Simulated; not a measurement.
Crystal: NaFeO2.

```xyz
4
Lattice="1.5090 0.8712 5.3371 -1.5090 0.8712 5.3371 0.0000 -1.7424 5.3371" Properties=species:S:1:pos:R:3 pbc="T T T"
Fe    0.0000    0.0000    8.0056
Na    0.0000    0.0000    0.0000
O     0.0000    0.0000    3.7604
O     0.0000    0.0000   12.2508
```

The cell is a database's computed one.

Base run:

| Property | Result |
| --- | --- |
| Program | unnamed code |
| Functional | PBE |
| Potentials or basis | built-in PAW |
| Cutoff | 420 eV (not typed: the program's choice for these potentials) |
| k mesh | 9 × 9 × 9 |
| Occupations | fermi-dirac, width 0.05 eV |
| Spin | collinear spin, ferromagnetic start |
| Starting moments | [3.0, 0.0, 0.0, 0.0] μB |
| Fixed moment | 3 μB |

Its results: pressure -4.2 GPa; site moments Fe +2.62; Na +0.01; O +0.07 μB; largest force 0.636 eV/Å.

After a change of settings the same cell gave: pressure 0.0 GPa; site moments Fe +3.17; Na +0.01; O +0.17 μB; largest force 0.292 eV/Å. Which change was it?
A. fixed moment from 3 μB to 2.2 μB; moments at the start from [3.0, 0.0, 0.0, 0.0] to [2.2, 0.0, 0.0, 0.0]
B. fixed moment from 3 μB to 6 μB; moments at the start from [3.0, 0.0, 0.0, 0.0] to [6.0, 0.0, 0.0, 0.0]
C. fixed moment from 3 μB to 1.5 μB; moments at the start from [3.0, 0.0, 0.0, 0.0] to [1.5, 0.0, 0.0, 0.0]
D. fixed moment from 3 μB to 3.8 μB; moments at the start from [3.0, 0.0, 0.0, 0.0] to [3.8, 0.0, 0.0, 0.0]

D.

Caveats: the total moment is fixed, so each spin has its own Fermi level; a cell with one magnetic atom can't hold antiferromagnetic order, which such compounds often take; the thresholds are loose for stress.

Cost: 7 timed runs behind this (PBE single point; inputs of 4 atoms) needed 6.4 to 11 s of wall time each (median 7.8 s), on 2 threads of Arm Neoverse V1. Launch command: `dft run input.yaml --threads 2 --pin off --max-ram 5632MiB --backend cpu --events-out ev --progress --plain --runs-dir out`. The hosts were shared with other jobs. The program was a development build.
